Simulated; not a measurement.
Geometry optimisation: input, command and trajectory.

```yaml
crystal:
  lattice:
    - [1.5448973059, 0.8919468754, 7.4761435731]
    - [-1.5448973059, 0.8919468754, 7.4761435731]
    - [0.0, -1.7838937509, 7.4761435731]
  atoms:
    - { symbol: Hf, position: [0.78023306, 0.78023306, 0.78023306] }
    - { symbol: Hf, position: [0.21976694, 0.21976694, 0.21976694] }
    - { symbol: Hf, position: [0.0, 0.0, 0.0] }
    - { symbol: "N", position: [0.6107423628, 0.6107423628, 0.6107423628] }
    - { symbol: "N", position: [0.3892576372, 0.3892576372, 0.3892576372] }
basis:
  ecutwfc: 420
kpoints:
  mp_grid: { grid: [12, 12, 12] }
hamiltonian:
  xc: pbe
scf:
  occupations: { method: gaussian, width: 0.1 }
output:
  forces: true
  stress: true
  eigenvalues: true
relax:
  adjacent_minimum: "off"
  f_tol: 0.01
  max_steps: 30
  cell: { stress_tol: 0.1, fix: [volume] }
```

```bash
dft run input.yaml --threads 1 --pin off --max-ram 2560MiB --backend cpu --events-out ev --progress --plain --runs-dir out
```

The calculation used DFT PBE, scalar-relativistic, plane waves, PAW.

The volume is held at 0.88 times that of the relaxed cell.

Of 5 frames 4 are shown, positions in Å and forces in eV/Å; the SCF threshold varies from step to step. Steps run on the plane waves of an earlier cell, with a Pulay correction in the pressure. The basis is chosen afresh for the last frame, the zero of the energies, and at times for earlier ones too; energy and pressure step there, also at an unchanged geometry. The mark taken_back stands on steps that the optimiser undid.

```xyz
5
Lattice="1.5449 0.8919 7.4761 -1.5449 0.8919 7.4761 0.0000 -1.7839 7.4761" Properties=species:S:1:pos:R:3:forces:R:3 pbc="T T T" step=1 free_energy_over_end_meV_per_atom=0.38 pressure_GPa=34.64
Hf    0.0000    0.0000   17.4994    0.0000    0.0000    0.1771
Hf    0.0000    0.0000    4.9290    0.0000    0.0000   -0.1771
Hf    0.0000    0.0000    0.0000    0.0000    0.0000    0.0000
N     0.0000    0.0000   13.6980    0.0000    0.0000   -0.0923
N     0.0000    0.0000    8.7304    0.0000    0.0000    0.0923
5
Lattice="1.5469 0.8931 7.4566 -1.5469 0.8931 7.4566 0.0000 -1.7862 7.4566" Properties=species:S:1:pos:R:3:forces:R:3 pbc="T T T" step=2 free_energy_over_end_meV_per_atom=2.98 pressure_GPa=33.65 taken_back
Hf    0.0000    0.0000   17.4825    0.0000    0.0000   -0.5703
Hf    0.0000    0.0000    4.8874    0.0000    0.0000    0.5703
Hf    0.0000    0.0000    0.0000    0.0000    0.0000    0.0000
N     0.0000    0.0000   13.6445    0.0000    0.0000    0.1425
N     0.0000    0.0000    8.7254    0.0000    0.0000   -0.1425
5
Lattice="1.5434 0.8911 7.4904 -1.5434 0.8911 7.4904 0.0000 -1.7822 7.4904" Properties=species:S:1:pos:R:3:forces:R:3 pbc="T T T" step=3 free_energy_over_end_meV_per_atom=0.05 pressure_GPa=34.32
Hf    0.0000    0.0000   17.5412    0.0000    0.0000   -0.0152
Hf    0.0000    0.0000    4.9301    0.0000    0.0000    0.0152
Hf    0.0000    0.0000    0.0000    0.0000    0.0000    0.0000
N     0.0000    0.0000   13.7186    0.0000    0.0000   -0.0114
N     0.0000    0.0000    8.7527    0.0000    0.0000    0.0114
5
Lattice="1.5446 0.8918 7.4794 -1.5446 0.8918 7.4794 0.0000 -1.7835 7.4794" Properties=species:S:1:pos:R:3:forces:R:3 pbc="T T T" step=5 free_energy_over_end_meV_per_atom=0.00 pressure_GPa=34.34
Hf    0.0000    0.0000   17.5147    0.0000    0.0000   -0.0040
Hf    0.0000    0.0000    4.9236    0.0000    0.0000    0.0040
Hf    0.0000    0.0000    0.0000    0.0000    0.0000    0.0000
N     0.0000    0.0000   13.6982    0.0000    0.0000   -0.0078
N     0.0000    0.0000    8.7401    0.0000    0.0000    0.0078
```

Time: 89 s on 1 thread of Intel(R) Xeon(R) 6975P-C (Granite Rapids), with other jobs on the host, peak memory 0.74 GiB.

Spin–orbit coupling is left out, which can shift energies with elements as heavy as these.